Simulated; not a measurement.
**Property card for TiB2**

Theory: DFT PBE, scalar-relativistic, plane waves, PAW.

Cutoff 420 eV; k points 15×15×14 on the computed 3-atom cell (Γ-centred); Gaussian smearing, width 0.10 eV; no spin polarisation.

The structure is relaxed at this level of theory with its symmetry kept. Whether it is the stable form of this composition wasn't checked.

```
Ti B
1.0
     3.03210    0.00000    0.00000
    -1.51605    2.62588    0.00000
     0.00000    0.00000    3.22341
Ti B
1 2
Direct
  0.00000 0.00000 0.00000
  0.33333 0.66667 0.50000
  0.66667 0.33333 0.50000
```

- Space group: P6/mmm (No. 191)
- Volume per atom: 8.55 Å³
- Formation energy from the elements' standard states (uncorrected): -1.066 eV/atom
- Kohn–Sham band gap: none (metal)
- Density of states at the Fermi level: 0.37 states/eV per cell
- Löwdin character within 0.5 eV of the Fermi level: Ti 3d 83 %, B 2p 16 %
- Bulk modulus: 250 GPa
- Its pressure derivative: 3.9
- Bader charges (e): Ti (1 in the cell) 1.45, B (2 in the cell) -0.73

Timing: 8 of the runs behind this (inputs of 2 to 12 atoms) took 0.82 to 31 s of wall time each (median 18 s), on 1 to 8 threads of Arm Neoverse V1 (where recorded). Some hosts were shared with other jobs. The program was a development build.
